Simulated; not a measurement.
# HfH2: shifting one sublattice

The task, for HfH2: measure how stiffly every Hf atom is held.

Computed with an electronic-structure code (DFT r2SCAN, scalar-relativistic, plane waves, PAW, unless a step's input says otherwise).

### Step 1. The system as given

The structure is tetragonal, space group I4/mmm (No. 139). The conventional cell has a = 3.478 Å, b = 3.478 Å, c = 4.361 Å, α = 90.00°, β = 90.00°, γ = 90.00°. Hf (site symmetry 4/mmm) has 8 H at 2.05 Å in its first shell of neighbours. H (site symmetry -4m2) is surrounded by 4 Hf at 2.05 Å.

Coordinates:

```
CELL_PARAMETERS angstrom
-1.73900 1.73900 2.18050
1.73900 -1.73900 2.18050
1.73900 1.73900 -2.18050
ATOMIC_POSITIONS crystal
Hf 0.00000 0.00000 0.00000
H 0.75000 0.25000 0.50000
H 0.25000 0.75000 0.50000
```

The cell is taken as given, not relaxed at this level.

### Step 2. Zero of the scan

Input file input.yaml:

```yaml
crystal:
  lattice:
    - [-1.739, 1.739, 2.1805]
    - [1.739, -1.739, 2.1805]
    - [1.739, 1.739, -2.1805]
  atoms:
    - { symbol: Hf, position: [0.0, 0.0, 0.0] }
    - { symbol: H, position: [0.75, 0.25, 0.5] }
    - { symbol: H, position: [0.25, 0.75, 0.5] }
basis:
  ecutwfc: 500
kpoints:
  mp_grid: { grid: [20, 20, 20] }
hamiltonian:
  xc: r2scan
scf:
  occupations: { method: gaussian, width: 0.15 }
output:
  forces: true
  stress: true
  eigenvalues: true
  write_density: true
  write_potential: true
  elf: true
  volumetric_format: npy
```

Launch:

```sh
$ dft run input.yaml --threads 1 --pin off --max-ram 2560MiB --backend cpu --events-out ev --progress --plain --runs-dir out
```

Log:

```text
Warning: RAYON_NUM_THREADS=1 ignored (pool sized by the plan → 1); use --threads N
Engine: dft, aarch64-unknown-linux-gnu
Pseudopotentials: kind: paw
Pseudopotential: Hf, paw, valence charge 26, recommended cutoff 500 eV (meta_gga), Hf.paw
Pseudopotential: H, paw, valence charge 1, recommended cutoff 500 eV (meta_gga), H.paw
Functional definition: r2SCAN
  parameter k0 = 0.174
  parameter k1 = 0.065
  parameter a1 = 4.9479
  exchange = r2scan_x(k0 = k0, k1 = k1, a1 = a1)
  correlation = r2scan_c
Crystal: 3 atoms, lattice volume = 26.376 Å³
Basis set: ecut = 500 eV, 651 PW (Γ), exchange–correlation on 96×96×96 points (64 copies of the dense FFT grid, shifted against one another)
Bands: 18, of which v1, the nominal top of the filled ones, is band 14 counted from 1 (13 counted from 0)
Symmetry: 16 space group operations
Space group: I4/mmm (ITA 139), of the structure as read, at distance tolerance 3.0e-5 Å
k-points: 641 of 8000
Non-local potential: Hf, projectors of the file, l = 0: 3, l = 1: 2, l = 2: 2, l = 3: 3
Non-local potential: H, projectors of the file, l = 0: 2, l = 1: 1
PAW form: soft (Blöchl's): semilocal exchange-correlation on the pseudo side does not see the compensation charge
PAW frozen core: Hf, regenerated for the run's functional (the file was generated under x = pbe(κ = 0.804, μ = 0.2195149727645171), c = pbe(β = 0.06672455060314922))
PAW one-centre angular grid: Hf, 974 points (default); XC on 160 Gauss nodes
PAW one-centre angular grid: H, 302 points (default); XC on 160 Gauss nodes
Initial density: superposition of atomic densities (neutral atoms: chi_scale 0, normalization atom), corrected by the library's trained network
Initial wavefunctions: pseudopotential atomic-orbital guess
Functional: x = r2scan, c = r2scan; τ floored in thin density (d = 2e-4 eV/Å³)
SCF iter   1: F=—  HF=-15766.534036 eV  |F-HF|=—  |Δ(HF+E_count)|=         —  Δρ=6.88e-3  dr2=7.70e-3  dr2_τ=3.76e-2  ethr=1.77e-3  ⟨swp⟩=4.2  Hψ=46367  notcnv=0
preconditioner: auto → Kerker (q_TF=auto, 2.756 Å⁻¹)  [metal: Δε(μ)=0.019 eV  Ē_g=19.564 eV  σ=0.150 eV  W_gap=0.07  n_scr=12 (ndim 8)  ℏωp=36.9 eV  f_vac=0.000  D(μ)=0.48/eV (n_scr^D=0)]
SCF iter   2: F=—  HF=-15766.550814 eV  |F-HF|=—  |Δ(HF+E_count)|=   1.68e-2  Δρ=3.86e-3  dr2=2.36e-3  dr2_τ=8.26e-4  ethr=2.75e-5  ⟨swp⟩=2.0  Hψ=28211  notcnv=0
SCF iter   3: F=—  HF=-15766.550647 eV  |F-HF|=—  |Δ(HF+E_count)|=   1.67e-4  Δρ=2.97e-3  dr2=1.35e-3  dr2_τ=9.31e-5  ethr=8.44e-6  ⟨swp⟩=2.2  Hψ=19631  notcnv=0
SCF iter   4: F=—  HF=-15766.551229 eV  |F-HF|=—  |Δ(HF+E_count)|=   5.82e-4  Δρ=1.07e-3  dr2=1.65e-4  dr2_τ=1.14e-5  ethr=4.84e-6  ⟨swp⟩=2.0  Hψ=20523  notcnv=0
SCF iter   5: F=—  HF=-15766.551286 eV  |F-HF|=—  |Δ(HF+E_count)|=   5.70e-5  Δρ=2.55e-4  dr2=1.02e-5  dr2_τ=5.43e-7  ethr=5.88e-7  ⟨swp⟩=2.0  Hψ=13614  notcnv=0
SCF iter   6: F=—  HF=-15766.551291 eV  |F-HF|=—  |Δ(HF+E_count)|=   4.35e-6  Δρ=4.78e-5  dr2=5.22e-7  dr2_τ=3.40e-8  ethr=3.63e-8  ⟨swp⟩=2.0  Hψ=20014  notcnv=0
SCF iter   7: F=-15766.551291 eV  HF=-15766.551291 eV  |F-HF|=4.02e-9  |Δ(HF+E_count)|=   4.39e-8  Δρ=9.84e-6  dr2=3.01e-8  dr2_τ=8.07e-10  ethr=3.57e-10  ⟨swp⟩=9.1  Hψ=85466  notcnv=0
SCF 1 converged in 7 iterations: F = -15766.551291 eV  dr2 = 3.01e-8
  Residual-converged pass: ⟨swp⟩=1.0  Hψ=14105  notcnv=0  max |occ|·‖R‖ = 7.1e-9 eV (tolerance 1.0e-8 eV)  dr2=3.01e-8  dr2_τ=8.07e-10  dr2_onsite=1.48e-9  max |Δocc| = 1.2e-10
SCF converged after 7 iterations
Free energy (F): -15766.551291 eV
Harris-Foulkes:  -15766.551291 eV  (|F-HF|=4.02e-9)
Internal energy: -15766.545935 eV  (E = F + TS)
E sigma→0 (E₀):  -15766.548613 eV
Entropy (-TS):   -0.005356 eV (-1.785 meV/atom)
Fermi energy:    18.391992 eV
--- Per-component energies (eV) ---
  E_band       = -21.591610
  E_kinetic    = 452.960406
  E_local      = -5355.181544  (includes V_loc(G=0)·N_el)
  E_nonlocal   = -1246.197995
  E_hartree    = 2504.244190
  E_xc         = -302.330404
  E_vxc        = -319.984150  (∫ρ·V_xc dr)
  E_paw        = -6952.079667  (= ΣΔE_a)
  E_vpaw       = 1422.645125  (= ΣTr[D̂ρ^β])
  E_aug_tail   = -0.000938  (compensation charges beyond the density's cutoff)
  E_vtau       = 15.678026  (kinetic-family band-sum trace: ∫τ·v_τ [+ j·A + Jᵃ·Aᵃ] dr)
  E_ewald      = -4868.281503
  E_core_change = 0.321522  (= ΣΔE_core)
  E_smearing   = -0.005356  (= −TS)
  E_closure    = 0.000000  (closes the sum)
  Σ components = -15766.551291   (vs F -15766.551291, Δ=0.00e0)
--- Forces (eV/Å), atoms counted from 1 ---
  atom   1  Hf    -0.00000000     0.00000000     0.00000000
  atom   2  H      0.00000000    -0.00000000     0.00000000
  atom   3  H     -0.00000000    -0.00000000     0.00000000
  max |Σ_I F_I| component: 2.17e-19 eV/Å
--- Stress (GPa, compression-positive) ---
       -2.761498       0.000000       0.000000
        0.000000      -2.761498       0.000000
        0.000000       0.000000      -3.133358
  P = ⅓ Tr σ = -2.8855 GPa (-28.855 kbar)
--- Band table (eV; the first three rows and the last of 641) ---
  k-point 0: bands = ["-46.0591", "-13.8782", "-13.8782", "-13.8270", "5.4093", "5.5215", "5.5215", "5.5316", "5.5599", "5.5599", "5.5837", "6.4195", "16.7197", "17.8906", "17.8906", "18.8759", "20.2950", "21.7430"]
  k-point 1: bands = ["-46.0580", "-13.8934", "-13.8806", "-13.8323", "5.4117", "5.5205", "5.5222", "5.5320", "5.5588", "5.5591", "5.5826", "6.5094", "16.0559", "17.9656", "18.6494", "18.9160", "20.2066", "21.6667"]
  k-point 2: bands = ["-46.0550", "-13.9372", "-13.8879", "-13.8478", "5.4187", "5.5186", "5.5241", "5.5329", "5.5558", "5.5568", "5.5793", "6.7745", "15.1142", "18.1896", "19.0374", "19.8643", "19.8736", "21.5647"]
  k-point 640: bands = ["-46.0011", "-14.3799", "-14.1439", "-14.1439", "5.5058", "5.5170", "5.5224", "5.5224", "5.5415", "5.5616", "5.5616", "10.1791", "13.4475", "14.3918", "23.0189", "23.1730", "23.1730", "24.0899"]
```

Wall time 36 s (1 thread of Arm Neoverse V2, shared host); peak memory 0.59 GiB.

The maps below are laid out on this run's own conventional cell (a, b, c = 3.478, 3.478, 4.361 Å).

Density in a lattice plane of the grid's cell (edges 3.48 and 4.36 Å, at 0.000 of the third edge), which holds Hf and H.

Values in e/Å³, 12 rows by 10 columns:
```
19.97 11.83  2.92  0.46  0.27  0.30  0.27  0.46  2.91 11.82
 4.25  2.59  0.80  0.37  0.56  0.88  0.56  0.37  0.80  2.59
 0.48  0.36  0.26  0.36  0.88  1.81  0.88  0.36  0.26  0.36
 0.14  0.15  0.17  0.27  0.55  0.88  0.55  0.27  0.17  0.15
 0.11  0.12  0.13  0.18  0.25  0.30  0.25  0.18  0.13  0.12
 0.11  0.11  0.12  0.14  0.17  0.18  0.17  0.14  0.12  0.11
 0.11  0.12  0.13  0.18  0.25  0.30  0.25  0.18  0.13  0.12
 0.14  0.15  0.17  0.27  0.55  0.88  0.55  0.27  0.17  0.15
 0.48  0.36  0.26  0.36  0.88  1.81  0.88  0.36  0.26  0.36
 4.25  2.59  0.80  0.37  0.56  0.88  0.56  0.37  0.80  2.59
19.97 11.82  2.91  0.46  0.27  0.30  0.27  0.46  2.92 11.83
35.41 20.91  5.00  0.58  0.19  0.18  0.19  0.58  5.00 20.91
```
Columns run along the first of these edges and rows up along the second, over one cell in 10 and 12 even steps from the bottom left corner. Atoms in the plane (fractional): Hf at (0.00, 0.00), H at (0.50, 0.75), H at (0.50, 0.25).

ELF in the same plane.

Ten even steps from ' ' (0.08) to '@' (1.00):
```
##%%%%##**--      ::::::      --**##%%%%
%%%%##**==::  ..--**##**--..  ::==**##%%
####**==::....==##@@@@@@##==....::==**##
====--......--##@@@@@@@@@@##--......--==
....    ..::++%%@@@@@@@@@@%%++::..    ..
      ....--**%%@@@@@@@@@@%%**--....    
......::::==++##%%@@@@@@%%##++==::::....
::::::------====++**##**++====------::::
----------::::::::::::::::::::::--------
====------::::..............::::------==
----------::::::::::::::::::::::--------
::::::------====++**##**++====------::::
......::::==++##%%@@@@@@%%##++==::::....
      ....--**%%@@@@@@@@@@%%**--....    
....    ..::++%%@@@@@@@@@@%%++::..    ..
====--......--##@@@@@@@@@@##--......--==
####**==::....==##@@@@@@##==....::==**##
%%%%##**==::  ..--**##**--..  ::==**##%%
##%%%%##**--      ::::::      --**##%%%%
####%%##**--        ..        --**##%%##
```
Columns run along the first of these edges and rows up along the second, over one cell in 20 and 20 even steps from the bottom left corner. Atoms in the plane (fractional): Hf at (0.00, 0.00), H at (0.50, 0.75), H at (0.50, 0.25).

Both are smooth fields of the valence electrons: close to the nuclei they are not physical.

Outside the cores ELF peaks at 1.00 at H; 0.47 between the atoms, 2.1 Å from H.

Reference values: F = -15766.5513 eV; pressure -2.89 GPa; largest force 0.000 eV/Å; gap on the mesh none (metal).

### Step 3. The scan: shifting one sublattice

Every Hf atom is moved by x along the Cartesian unit vector (-0.847, 0.000, -0.531); the cell and all other atoms stay fixed. Forces below are components along that vector, summed over the moved atoms.

### Step 4. x = -0.200 Å

Changes to input.yaml since step 2:

```diff
@@ -6,3 +6,3 @@
   atoms:
-    - { symbol: Hf, position: [0.0, 0.0, 0.0] }
+    - { symbol: Hf, position: [0.0243605076, 0.0730815227, 0.0487210151] }
     - { symbol: H, position: [0.75, 0.25, 0.5] }
@@ -21,5 +21 @@
   eigenvalues: true
-  write_density: true
-  write_potential: true
-  elf: true
-  volumetric_format: npy
```

Launch:

```sh
$ dft run input.yaml --threads 1 --pin off --max-ram 2560MiB --backend cpu --events-out ev --progress --plain --runs-dir out
```

Log, cut to the lines that bear on the results:

```text
Warning: RAYON_NUM_THREADS=1 ignored (pool sized by the plan → 1); use --threads N
[...]
[... 4 set-up lines as earlier in the session ...]
[...]
Crystal: 3 atoms, lattice volume = 26.376 Å³
Basis set: ecut = 500 eV, 651 PW (Γ), exchange–correlation on 96×96×96 points (64 copies of the dense FFT grid, shifted against one another)
Bands: 18, of which v1, the nominal top of the filled ones, is band 14 counted from 1 (13 counted from 0)
Symmetry: 2 space group operations
Space group: Cm (ITA 8), of the structure as read, at distance tolerance 3.0e-5 Å
k-points: 2112 of 8000 (time reversal used)
[...]
SCF iter   7: F=-15766.385145 eV  HF=-15766.385145 eV  |F-HF|=1.17e-8  |Δ(HF+E_count)|=   2.32e-7  Δρ=1.16e-5  dr2=3.91e-8  dr2_τ=1.46e-9  ethr=3.57e-10  ⟨swp⟩=3.5  Hψ=175988  notcnv=0
[...]
SCF converged after 7 iterations
Free energy (F): -15766.385145 eV
[...]
E sigma→0 (E₀):  -15766.382521 eV
Entropy (-TS):   -0.005247 eV (-1.749 meV/atom)
Fermi energy:    18.359350 eV
[...]
--- Forces (eV/Å), atoms counted from 1 ---
  atom   1  Hf    -1.41494896     0.00000000    -1.08176541
  atom   2  H      0.41403364     0.00000000     0.32903189
  atom   3  H      1.00102871     0.00000000     0.75270381
[...]
--- Stress (GPa, compression-positive) ---
        2.597274       0.000000       3.623235
        0.000000      -2.824331       0.000000
        3.623235       0.000000      -1.127314
  P = ⅓ Tr σ = -0.4515 GPa (-4.515 kbar)
--- Band table (eV; the first three rows and the last of 2112) ---
  k-point 0: bands = ["-46.0535", "-13.8903", "-13.8757", "-13.8285", "5.4154", "5.5160", "5.5292", "5.5382", "5.5675", "5.5677", "5.5915", "6.4570", "15.6591", "17.9128", "18.4798", "19.5415", "20.2550", "21.7250"]
[...]
```

It took 2.6 min on 1 thread of Arm Neoverse V2, shared host; peak memory 1.5 GiB.

### Step 5. x = 0.150 Å

Changes to input.yaml since step 4:

```diff
@@ -6,3 +6,3 @@
   atoms:
-    - { symbol: Hf, position: [0.0243605076, 0.0730815227, 0.0487210151] }
+    - { symbol: Hf, position: [-0.0182703807, -0.054811142, -0.0365407613] }
     - { symbol: H, position: [0.75, 0.25, 0.5] }
```

Launch:

```sh
$ dft run input.yaml --threads 1 --pin off --max-ram 2560MiB --backend cpu --events-out ev --progress --plain --runs-dir out
```

Log, cut to the lines that bear on the results:

```text
Warning: RAYON_NUM_THREADS=1 ignored (pool sized by the plan → 1); use --threads N
[...]
[... 4 set-up lines as earlier in the session ...]
[...]
Crystal: 3 atoms, lattice volume = 26.376 Å³
Basis set: ecut = 500 eV, 651 PW (Γ), exchange–correlation on 96×96×96 points (64 copies of the dense FFT grid, shifted against one another)
Bands: 18, of which v1, the nominal top of the filled ones, is band 14 counted from 1 (13 counted from 0)
[... 2 set-up lines as earlier in the session ...]
k-points: 2112 of 8000 (time reversal used)
[...]
SCF iter   7: F=-15766.460594 eV  HF=-15766.460594 eV  |F-HF|=1.03e-8  |Δ(HF+E_count)|=   1.56e-7  Δρ=1.13e-5  dr2=3.84e-8  dr2_τ=1.75e-9  ethr=3.57e-10  ⟨swp⟩=3.2  Hψ=175935  notcnv=0
[...]
SCF converged after 7 iterations
Free energy (F): -15766.460594 eV
[...]
E sigma→0 (E₀):  -15766.457934 eV
Entropy (-TS):   -0.005319 eV (-1.773 meV/atom)
Fermi energy:    18.373862 eV
[...]
--- Forces (eV/Å), atoms counted from 1 ---
  atom   1  Hf     0.99226050     0.00000000     0.78279308
  atom   2  H     -0.65815570     0.00000000    -0.50871178
  atom   3  H     -0.33421278     0.00000000    -0.27405172
[...]
--- Stress (GPa, compression-positive) ---
        0.231728       0.000000       2.067365
        0.000000      -2.783905       0.000000
        2.067365       0.000000      -2.028956
  P = ⅓ Tr σ = -1.5270 GPa (-15.270 kbar)
--- Band table (eV; the first three rows and the last of 2112) ---
  k-point 0: bands = ["-46.0556", "-13.8844", "-13.8765", "-13.8276", "5.4130", "5.5189", "5.5261", "5.5353", "5.5645", "5.5645", "5.5883", "6.4406", "16.0000", "17.9035", "18.3767", "19.2195", "20.2725", "21.7331"]
[...]
```

Wall time 2.6 min (1 thread of Arm Neoverse V2, shared host); peak memory 1.5 GiB.

### Step 6. At x = -0.100 Å

Changes to input.yaml since step 5:

```diff
@@ -6,3 +6,3 @@
   atoms:
-    - { symbol: Hf, position: [-0.0182703807, -0.054811142, -0.0365407613] }
+    - { symbol: Hf, position: [0.0121802538, 0.0365407613, 0.0243605076] }
     - { symbol: H, position: [0.75, 0.25, 0.5] }
```

Launch:

```sh
$ dft run input.yaml --threads 1 --pin off --max-ram 2560MiB --backend cpu --events-out ev --progress --plain --runs-dir out
```

Log, cut to the lines that bear on the results:

```text
Warning: RAYON_NUM_THREADS=1 ignored (pool sized by the plan → 1); use --threads N
[...]
[... 4 set-up lines as earlier in the session ...]
[...]
Crystal: 3 atoms, lattice volume = 26.376 Å³
Basis set: ecut = 500 eV, 651 PW (Γ), exchange–correlation on 96×96×96 points (64 copies of the dense FFT grid, shifted against one another)
Bands: 18, of which v1, the nominal top of the filled ones, is band 14 counted from 1 (13 counted from 0)
[... 2 set-up lines as earlier in the session ...]
k-points: 2112 of 8000 (time reversal used)
[...]
SCF iter   7: F=-15766.511850 eV  HF=-15766.511850 eV  |F-HF|=7.63e-9  |Δ(HF+E_count)|=   9.49e-8  Δρ=1.09e-5  dr2=3.71e-8  dr2_τ=1.51e-9  ethr=3.57e-10  ⟨swp⟩=3.2  Hψ=175849  notcnv=0
[...]
SCF converged after 7 iterations
Free energy (F): -15766.511850 eV
[...]
E sigma→0 (E₀):  -15766.509168 eV
Entropy (-TS):   -0.005364 eV (-1.788 meV/atom)
Fermi energy:    18.383830 eV
[...]
--- Forces (eV/Å), atoms counted from 1 ---
  atom   1  Hf    -0.62912654     0.00000000    -0.50754876
  atom   2  H      0.24358482     0.00000000     0.20217290
  atom   3  H      0.38563761     0.00000000     0.30534942
[...]
--- Stress (GPa, compression-positive) ---
       -1.436780       0.000000       0.922924
        0.000000      -2.770669       0.000000
        0.922925       0.000000      -2.647954
  P = ⅓ Tr σ = -2.2851 GPa (-22.851 kbar)
--- Band table (eV; the first three rows and the last of 2112) ---
  k-point 0: bands = ["-46.0575", "-13.8807", "-13.8773", "-13.8272", "5.4110", "5.5206", "5.5236", "5.5332", "5.5620", "5.5620", "5.5858", "6.4289", "16.3272", "17.8965", "18.2015", "19.0066", "20.2850", "21.7386"]
[...]
```

Run time: 2.6 min. Hardware: 1 thread of Arm Neoverse V2, shared host; peak memory 1.5 GiB.

### Step 7. Results of the scan

All points in order; energies are free energies above the reference cell:

```tsv
x (Å)	ΔE (meV/cell)	force on the moved atoms (eV/Å)	pressure (GPa)
-0.200	166.1	1.773	-0.5
-0.100	39.4	0.803	-2.3
0.000	0.0	0.000	-2.9
0.150	90.7	-1.257	-1.5
```

### Step 8. Results

| quantity | value |
| --- | --- |
| force constant along x, from the points at -0.100, 0 and 0.150 Å | 8.17 eV/Å² |

In words: The restoring force grows by 8.17 eV/Å per Å near the site. The step of 0.15 Å is wide, so anharmonic terms mix in. No sampled point lies below the undisturbed cell. Spin-orbit coupling is left out for Hf.
